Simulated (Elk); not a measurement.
Crystal: KI.

```xyz
2
Lattice="0.0000 3.5328 3.5328 3.5328 0.0000 3.5328 3.5328 3.5328 0.0000" Properties=species:S:1:pos:R:3 pbc="T T T"
I     3.5328    3.5328    3.5328
K     0.0000    0.0000    0.0000
```

Base run:

| Item | Value |
| --- | --- |
| Program | Elk 11.2.3 (patched build) |
| Functional | PBE |
| Potentials or basis | APW+lo converged |
| rgkmax | 10 |
| k mesh | 7 × 7 × 7 |
| Occupations | fermi-dirac, width 0.05 eV |
| Spin | no spin polarisation |

Its results: band gap on the k mesh 3.97 eV, direct.

Task: The run is repeated on the same cell with these changes: functional from PBE to PBEsol. What comes out?

Result: Band gap on the k mesh 3.82 eV, direct.

Caveats: spin-orbit coupling is left out, which moves the levels of the heavy elements; an odd mesh through Γ misses points on the zone boundary, where band edges often lie.

Not every run made on this cell is shown here.

Wall-clock times with 2 atoms in the input: PBE single point, 33 s on 4 threads of AMD EPYC 9R45 (Zen 5); PBEsol single point, 77 s on 4 threads of Arm Neoverse V1. Each time covers all that its run computed. The hosts were shared with other jobs, which can slow a run.
